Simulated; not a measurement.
## Trial inputs on TlBi$_{2}$

All trials start from this input:

```yaml
crystal:
  lattice:
    - [5.7086645028, 0.0, 0.0]
    - [-2.8543322514, 4.9438484811, 0.0]
    - [0.0, 0.0, 3.39375558]
  atoms:
    - { symbol: Tl, position: [0.0, 0.0, 0.0] }
    - { symbol: Bi, position: [0.66666667, 0.33333333, 0.5] }
    - { symbol: Bi, position: [0.33333333, 0.66666667, 0.5] }
basis:
  ecutwfc: 420
kpoints:
  mp_grid: { grid: [3, 3, 4] }
hamiltonian:
  xc: pbe
scf:
  occupations: { method: gaussian, width: 0.1 }
output:
  forces: true
  stress: true
  eigenvalues: true
```

Command:

```bash
dft run input.yaml --threads 1 --pin off --max-ram 1331MiB --backend cpu --events-out ev --progress --plain --runs-dir out
```

The run converges in 6 SCF iterations on 9 irreducible k-points: pressure 0.65 GPa, no gap.

These settings were drawn at random to show what each does; none of the numbers is a converged property of the crystal. Each trial's input is given as a difference from the reference's; energies are extrapolated to zero smearing where there is one, and pressure is positive in compression.

Trial 1:

```diff
 kpoints:
-  mp_grid: { grid: [3, 3, 4] }
+  mp_grid: { grid: [3, 1, 1] }
 scf:
+  convergence: { dr2_threshold: "1e-9 eV" }
+magnetization:
+  spin_polarized: true
+  initial_magnetization: 3.0
+  spin_locking: { lock_magnetization: hard }
```

What does the program give?

The run converges in 10 SCF iterations on 2 irreducible k-points: energy 140 meV per atom above the reference, pressure -3.17 GPa, largest force 0.500 eV/Å, no gap, cell moment 3.00 μB. It warns that the SCF threshold is loose for the stress; that the mesh lowers the symmetry.

Trial 2:

```diff
 basis:
-  ecutwfc: 420
+  ecutwfc: "11 Ha"
 scf:
-  occupations: { method: gaussian, width: 0.1 }
+  occupations: { method: cold, width: "0.01 Ry" }
```

What happens?

The run converges in 6 SCF iterations on 9 irreducible k-points: energy 81.2 meV per atom above the reference, pressure 0.60 GPa, no gap. It warns that the cutoff lies under the recommended one, 420 eV for these potentials.

Trial 3:

```diff
 scf:
-  occupations: { method: gaussian, width: 0.1 }
+  occupations: { method: gaussian, width: "0.02 Ry" }
+  lower_state_search: "off"
+  max_iter: 30
+  convergence: { dr2_threshold: "1e-6 eV" }
```

How does this run end?

The run converges in 6 SCF iterations on 9 irreducible k-points: energy 3.67 meV per atom below the reference, pressure 0.66 GPa, no gap. It warns that the SCF threshold is loose for the forces; that the SCF threshold is loose for the stress.

Trial 4:

```diff
 scf:
+  algorithm: direct_min
+  max_iter: 96
```

How does this run end?

The run converges in 5 SCF iterations on 9 irreducible k-points: the reference's energy to 0.01 meV per atom, pressure 0.65 GPa, no gap.

Trial 5:

```diff
 crystal:
   lattice:
-    - [5.7086645028, 0.0, 0.0]
-    - [-2.8543322514, 4.9438484811, 0.0]
-    - [0.0, 0.0, 3.39375558]
+    - [5.7723903968, -0.0009257864, -0.0029490037]
+    - [-2.8869969529, 5.0159761913, 0.0286759267]
+    - [-0.0017531592, 0.0186726975, 3.4334141373]
 kpoints:
-  mp_grid: { grid: [3, 3, 4] }
+  mp_grid: { kspacing: 0.85 }
 hamiltonian:
-  xc: pbe
+  xc: pw92
 scf:
+  max_iter: 83
+relaxation: {}
```

What happens?

The program refuses the input:

```text
Error: YAML parse error: error: line 23 column 1: unknown field `relaxation`, expected one of crystal, accuracy, basis, kpoints, hamiltonian, magnetization, projection, total_charge, correlation, batch, efield, external_charges, scf, relax, neb, saddle, md, ramp, phonons, dielectric, real_time …
```

Next try, without the unknown key:

```diff
-relaxation: {}
```

The run converges in 7 SCF iterations on 8 irreducible k-points: pressure -3.44 GPa, largest force 0.009 eV/Å, no gap.

Trial 6 (origin moved):

```diff
 crystal:
   atoms:
-    - { symbol: Tl, position: [0.0, 0.0, 0.0] }
-    - { symbol: Bi, position: [0.66666667, 0.33333333, 0.5] }
-    - { symbol: Bi, position: [0.33333333, 0.66666667, 0.5] }
+    - { symbol: Tl, position: [0.27, 0.927, 0.692] }
+    - { symbol: Bi, position: [0.9366666667, 1.2603333333, 1.192] }
+    - { symbol: Bi, position: [0.6033333333, 1.5936666667, 1.192] }
-basis:
-  ecutwfc: 420
+basis: {}
 scf:
-  occupations: { method: gaussian, width: 0.1 }
+  occupations: { method: tetrahedron_uncorrected }
 output:
+  populations: true
```

What happens?

The run converges in 7 SCF iterations on 9 irreducible k-points: energy 178 meV per atom above the reference, pressure 1.81 GPa, no gap. It warns that the printed bands weren't solved further after the SCF.

Trial 7:

```diff
 kpoints:
-  mp_grid: { grid: [3, 3, 4] }
+  mp_grid: { kspacing: 1.2 }
 hamiltonian:
+  dispersion: d4
 scf:
+  max_iter: 20
```

What does the program give?

The run converges in 9 SCF iterations on 4 irreducible k-points: pressure -2.06 GPa, no gap.

Trial 8:

```diff
 basis:
+  ecutrho_ratio: 3
 scf:
-  occupations: { method: gaussian, width: 0.1 }
+  occupations: { method: tetrahedron }
```

What happens?

The run converges in 7 SCF iterations on 9 irreducible k-points: energy 11.2 meV per atom above the reference, pressure 0.87 GPa, no gap. It warns that the printed bands weren't solved further after the SCF; that the density cutoff lies under the recommended one; that forces and stress under tetrahedra may miss the energy's slope.

Cost: 9 of the runs behind this (inputs of 3 atoms) took 2.7 to 8.2 s of wall time each (median 4 s), on one thread (processor not recorded). Of these: PBE+D4 single point, 2.8 s; PBE single point (7 runs), 2.7 to 8.2 s each. The times give a sense of scale, and aren't a controlled comparison. The program was a development build.
